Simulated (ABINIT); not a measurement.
The system is CaF2 (Fluorite).

```
Ca F
1.0
     0.00000    2.73100    2.73100
     2.73100    0.00000    2.73100
     2.73100    2.73100    0.00000
Ca F
1 2
Cartesian
  0.0000 0.0000 0.0000
  4.0965 4.0965 4.0965
  1.3655 1.3655 1.3655
```

Program: ABINIT 10.8.3 (patched build). Alike in all runs: no spin polarisation; cell as given; smearing fermi-dirac 0.05 eV. Hardware: 1 thread of Arm Neoverse N1 (shared host).

**Question.** Order these runs on this cell by their wall time, lowest first.
A. task single point; level PBEsol; potentials or basis JTH PAW PBE v2.0; k mesh 5 × 5 × 5; cutoff (eV) 626; fine-grid cutoff 1224.51 eV
B. task single point; level r2SCAN; potentials or basis JTH PAW PBE v2.0; k mesh 6 × 6 × 6; cutoff (eV) 762; fine-grid cutoff 1360.57 eV
C. task band structure; level PBE; potentials or basis SG15 NC PBE v1.2; k mesh 8 × 8 × 8; cutoff (eV) 1143

**Answer.** A (23 s), B (100 s), C (260 s).
